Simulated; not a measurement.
The system is ZnS.

```xyz
2
Lattice="0.0000 2.7020 2.7020 2.7020 0.0000 2.7020 2.7020 2.7020 0.0000" Properties=species:S:1:pos:R:3 pbc="T T T"
Zn    4.0530    4.0530    4.0530
S     0.0000    0.0000    0.0000
```

Below is the output of the program for this cell. Logs are shortened: lines on timing, memory, paths and dates and some standing lists are left out, and cuts for length are marked.

```text
Warning: RAYON_NUM_THREADS=1 ignored (pool sized by the plan → 1); use --threads N
The last accepted step is kept in <dir> (removed where the run ends without a failure and the disk answers)
LAPW: plane waves up to 8.919 Å⁻¹, error target 1.0e-3 eV per atom; small_component_spin mean_spin; S in spheres of 1.010 Å, 14 of its electrons in bands, Dirac shells []; Zn in spheres of 1.260 Å, 20 of its electrons in bands, Dirac shells [] (how accurate: hamiltonian.pseudopotentials.lapw.basis_error, Limitations)
Engine: dft, x86_64-unknown-linux-gnu
Pseudopotentials: kind: all_electron
Pseudopotential: Zn, LAPW, valence charge 20, lapw/all_electron/scalar/gaussian/Zn, Koelling and Harmon's equation, gaussian nucleus
Pseudopotential: S, LAPW, valence charge 14, lapw/all_electron/scalar/gaussian/S, Koelling and Harmon's equation, gaussian nucleus
Functional definition: PBEsol
  exchange = pbesol_x
  correlation = pbesol_c
Crystal: 2 atoms, lattice volume = 39.454 Å³
Basis set: ecut = 303.09788500186147 eV, 459 PW (Γ), exchange–correlation at level 2
Bands: 21, of which v1, the nominal top of the filled ones, is band 17 counted from 1 (16 counted from 0)
Symmetry: 24 space group operations
Space group: F-43m (ITA 216), of the structure as read, at distance tolerance 3.4e-5 Å
k-points: 35 of 729 (time reversal used)
Non-local potential: Zn, projectors of the file, none
Non-local potential: S, projectors of the file, none
Initial density: superposition of atomic densities (chi_scale 0.1, normalization cell, long waves kept (reshape's long-wave potential 0.00 eV rms))
Initial wavefunctions: plane waves of lowest kinetic energy (no species holds an atomic orbital)
Functional: x = pbesol(κ = 0.804, μ = 0.12345679012345678), c = pbesol(β = 0.046)
iter 1 solved again at ethr=2.82e-3 eV; its pass at ethr=1.00e-1 eV (dr2=9.59e-1 eV) is discarded
SCF iter   1: F=—  HF=-59682.482042 eV  |F-HF|=—  |Δ(HF+E_count)|=         —  Δρ=3.90e-2  dr2=9.62e-1  ethr=2.82e-3  ⟨swp⟩=2.0  Hψ=5019  notcnv=0
preconditioner: auto → none  [insulator: Δε(μ)=2.244 eV  Ē_g=11.525 eV  σ=0.050 eV  W_gap=1.00  n_scr=14 (ndim 8)  ℏωp=25.1 eV  f_vac=0.117  D(μ)=0.00/eV (n_scr^D=0)  ε∞_Penn≈5.7]
[... 59 lines left out ...]
SCF iter   1: F=—  HF=-59681.746603 eV  |F-HF|=—  |Δ(HF+E_count)|=         —  Δρ=4.98e-6  dr2=1.07e-8  ethr=3.16e-11  ⟨swp⟩=2.9  Hψ=3440  notcnv=0
preconditioner: auto → none  [insulator: Δε(μ)=2.777 eV  Ē_g=13.194 eV  σ=0.050 eV  W_gap=1.00  n_scr=14 (ndim 8)  ℏωp=27.7 eV  f_vac=0.101  D(μ)=0.00/eV (n_scr^D=0)  ε∞_Penn≈5.4]
SCF iter   2: F=-59681.746603 eV  HF=-59681.746603 eV  |F-HF|=3.61e-8  |Δ(HF+E_count)|=   1.19e-8  Δρ=1.92e-6  dr2=1.13e-9  ethr=3.16e-11  ⟨swp⟩=3.0  Hψ=2239  notcnv=0
SCF 6 converged in 2 iterations: F = -59681.746603 eV  dr2 = 1.13e-9
relax step   6: F+E_penalty+E_count = -59681.74660323 eV  Δ(F+E_penalty+E_count) = -3.450e-7 eV  max|allowed force component| = 3.932e-17 eV/Å  Δτ_max = 0.0000 Å  P = +19.998 GPa  Ω = 32.331 Å³  stress off target by 2.22e-3 GPa  SCF on the basis re-selected at this cell (its energy is not comparable with the rows above)  (2 SCF iters)
basis re-selected at this cell: Δ(F+E_penalty+E_count) = -3.450e-7 eV, ΔP = -0.001 GPa vs the last step (what re-selecting the basis moved, after the strain that the cell walked since its last selection, with what the two solves' SCF thresholds leave and, on support functions, any second-order correction that the steps lacked; it is no measure of the basis error at this ecutwfc). This SCF's stress stands 2.22e-3 GPa from its target on what of the cell is left free (relax.cell.stress_tol is 5.00e-2 GPa) and its largest allowed force component is 3.93e-17 eV/Å (relax.f_tol is 1.00e-2 eV/Å): within both
SCF converged after 2 iterations
Free energy (F): -59681.746603 eV
Harris-Foulkes:  -59681.746603 eV  (|F-HF|=3.61e-8)
Internal energy: -59681.746603 eV  (E = F + TS)
E sigma→0 (E₀):  -59681.746603 eV
Fermi energy:    11.825932 eV
--- Per-component energies (eV) ---
  E_band       = -1795.683730
  E_kinetic    = 60632.003945
  E_xc         = -2594.958000
  E_electrostatic = -117718.792549  (all electrons and nuclei)
  E_smearing   = -0.000000  (= −TS)
  E_closure    = 0.000000  (closes the sum)
  E_atoms      = -59674.495613  (free atoms, spherical and without spin; not in F)
  Σ components = -59681.746603   (vs F -59681.746603, Δ=0.00e0)
  Basis errors (estimates in eV, not in F): energy 6.1e-4 per atom: plane waves 5.7e-4 (3.4e-4 summed), levels above the bands 2.8e-43, relativity 1.4e-8, radial functions 4.5e-5, core shells 1.3e-10; eigenvalues (radial functions only) 6.6e-7; not estimated: angular momenta, meshes, grids; target (lapw.basis_error) 1.0e-3; muffin-tin radii S 0.945 Å, Zn 1.179 Å
--- Forces (eV/Å), atoms counted from 1 ---
  atom   1  Zn     0.00000000     0.00000000     0.00000000
  atom   2  S     -0.00000000    -0.00000000    -0.00000000
  max |Σ_I F_I| component: 1.85e-17 eV/Å
--- Stress (GPa, compression-positive) ---
       19.997780      -0.000000      -0.000000
       -0.000000      19.997780       0.000000
       -0.000000       0.000000      19.997780
  P = ⅓ Tr σ = 19.9978 GPa (199.978 kbar)
--- Relaxed structure (5 steps of the walk, 5 accepted, 1 SCFs on fresh bases) ---
  F+E_penalty+E_count = -59681.74660323 eV   max|allowed force component| = 3.932e-17 eV/Å   (the final SCF, on the basis selected at the relaxed cell)
  cell:  # Å, volume = 32.3311 Å³
    - [-2.0419966916094524e-33, 2.5285040753064734, 2.5285040753064734]
    - [2.5285040753064734, 2.456791932329749e-33, 2.5285040753064734]
    - [2.5285040753064734, 2.5285040753064734, 5.3352790674665064e-33]
  atoms:
    - { symbol: Zn, position: [0.75, 0.75, 0.75] }
    - { symbol: S, position: [6.5486607564980495e-34, -1.2399391681804695e-33, -1.4849570876412049e-36] }
```

Task: What input gives this log?

Result: Relaxation of cell and atoms with PBEsol, no spin polarisation. The files as run (others can give the same):

input.yaml
```yaml
crystal:
  lattice:
    - [0.0, 2.702, 2.702]
    - [2.702, 0.0, 2.702]
    - [2.702, 2.702, 0.0]
  atoms:
    - { symbol: Zn, position: [0.75, 0.75, 0.75] }
    - { symbol: S, position: [0.0, 0.0, 0.0] }
kpoints:
  mp_grid: { grid: [9, 9, 9] }
scf:
  occupations: { method: fermi_dirac, width: 0.05 }
hamiltonian:
  xc: pbesol
  pseudopotentials: { kind: all_electron, lapw: { basis_error: 0.001 } }
output:
  forces: true
  stress: true
relax:
  f_tol: 0.01
  max_steps: 60
  cell: { p_target: 20 }
```

Potentials or basis: all-electron LAPW, scalar-relativistic.
Launch:
```bash
$ dft run input.yaml --threads 1 --pin off --max-ram 3072MiB --backend cpu --events-out ev --progress --plain --runs-dir out
```

Caveat: the volume moved by over 15 %; an odd mesh through Γ misses points on the zone boundary, where band edges often lie.

Run time: the PBEsol cell relaxation behind this (2 atoms in its input) took 22 s of wall time on one thread of Intel Xeon 6975P-C (Granite Rapids), with a peak memory of 0.31 GiB. The host was shared, so the time is rough. The program was a development build.
